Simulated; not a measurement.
Density of states of MoSeS (P3m1, a = 3.202 Å, b = 3.202 Å, c = 22.064 Å, α = 90.00°, β = 90.00°, γ = 120.00°), in states per eV and primitive cell, averaged over bins of 0.3 eV. All numbers below come from an electronic-structure code, DFT PBEsol, scalar-relativistic, plane waves, PAW.

Plane waves to 420 eV, a k mesh through Γ of 12×12×2 on the computed 6-atom cell and Gaussian smearing (0.02 eV); no spin polarisation.

The cell is relaxed at this level. The states (both spins) are summed by tetrahedra on a 18×18×3 mesh at the self-consistent density. Energies are bin centres; the table starts no lower than −8 eV and ends at 6 eV, or lower where the solved bands end.

The gap is 0.88 eV at this level, with the zero inside it.

| E − E_F (eV) | total | Mo 4d | Se 4p | S 3p | Mo 5s |
| --- | --- | --- | --- | --- | --- |
| -6.80 | 1.16 | 0.27 | 0.04 | 0.71 | 0.07 |
| -6.50 | 2.98 | 0.89 | 0.29 | 1.56 | 0.12 |
| -6.20 | 4.71 | 1.50 | 0.69 | 2.21 | 0.15 |
| -5.90 | 3.59 | 0.94 | 1.23 | 1.14 | 0.12 |
| -5.60 | 5.03 | 1.40 | 2.53 | 0.80 | 0.10 |
| -5.30 | 3.47 | 1.04 | 1.42 | 0.81 | 0.05 |
| -5.00 | 5.42 | 1.45 | 0.66 | 2.67 | 0.16 |
| -4.70 | 2.57 | 0.73 | 0.47 | 1.12 | 0.06 |
| -4.40 | 6.80 | 2.14 | 2.01 | 2.12 | 0.12 |
| -4.10 | 6.41 | 1.99 | 1.79 | 2.12 | 0.13 |
| -3.80 | 4.04 | 1.38 | 1.51 | 0.95 | 0.03 |
| -3.50 | 4.56 | 1.63 | 1.63 | 1.12 | 0.03 |
| -3.20 | 4.72 | 1.93 | 1.24 | 1.38 | 0.02 |
| -2.90 | 5.25 | 1.55 | 0.99 | 2.45 | 0.02 |
| -2.60 | 5.17 | 1.23 | 1.80 | 1.86 | 0.02 |
| -2.30 | 5.19 | 1.29 | 1.90 | 1.77 | 0.01 |
| -2.00 | 5.96 | 2.40 | 1.70 | 1.59 | 0.04 |
| -1.70 | 5.37 | 2.85 | 1.45 | 0.81 | 0.06 |
| -1.40 | 3.99 | 2.03 | 1.35 | 0.45 | 0.02 |
| -1.10 | 3.35 | 1.92 | 1.18 | 0.14 | 0.01 |
| -0.80 | 2.87 | 1.45 | 1.23 | 0.08 | 0.03 |
| -0.50 | 0.73 | 0.51 | 0.15 | 0.04 | 0.01 |
| -0.20 | 0.00 | 0.00 | 0.00 | 0.00 | 0.00 |
| 0.10 | 0.00 | 0.00 | 0.00 | 0.00 | 0.00 |
| 0.40 | 0.08 | 0.06 | 0.00 | 0.01 | 0.00 |
| 0.70 | 0.90 | 0.62 | 0.05 | 0.18 | 0.02 |
| 1.00 | 4.75 | 3.20 | 0.22 | 1.10 | 0.03 |
| 1.30 | 5.91 | 3.49 | 0.53 | 1.50 | 0.08 |
| 1.60 | 7.40 | 4.52 | 0.91 | 1.50 | 0.08 |
| 1.90 | 6.88 | 4.05 | 1.29 | 1.06 | 0.06 |
| 2.20 | 6.89 | 3.94 | 1.52 | 0.87 | 0.07 |
| 2.50 | 4.97 | 2.51 | 1.26 | 0.77 | 0.02 |
| 2.80 | 3.22 | 1.46 | 0.90 | 0.59 | 0.01 |
| 3.10 | 4.07 | 1.79 | 0.68 | 1.28 | 0.00 |
| 3.40 | 2.76 | 1.24 | 0.67 | 0.56 | 0.00 |
| 3.70 | 3.83 | 1.68 | 1.64 | 0.23 | 0.00 |
| 4.00 | 1.27 | 0.60 | 0.45 | 0.07 | 0.00 |
| 4.30 | 0.48 | 0.20 | 0.15 | 0.01 | 0.01 |
| 4.60 | 0.42 | 0.01 | 0.01 | 0.00 | 0.03 |
| 4.90 | 0.77 | 0.01 | 0.01 | 0.01 | 0.08 |
| 5.20 | 1.63 | 0.04 | 0.02 | 0.04 | 0.35 |
| 5.50 | 2.22 | 0.06 | 0.04 | 0.06 | 0.49 |
| 5.80 | 2.83 | 0.08 | 0.06 | 0.07 | 0.52 |

The columns after the total are the main Löwdin projections on the occupied valence shells of the potentials; 3 others are left out. The rest of the total lies in those, in shells that are empty in the free atom, which aren't projected, and between the atoms.

The cell holds layers, and where no dispersion correction was added their binding is poorly described.

A ferromagnetic start lost its moments in a first run, so spin was left out; other magnetic orders weren't tried.

Whether MoSeS exists in this form wasn't checked.

Cost: 1 run of about 4.7 core-minutes, on Intel Xeon Platinum 8488C (Sapphire Rapids) (shared hosts).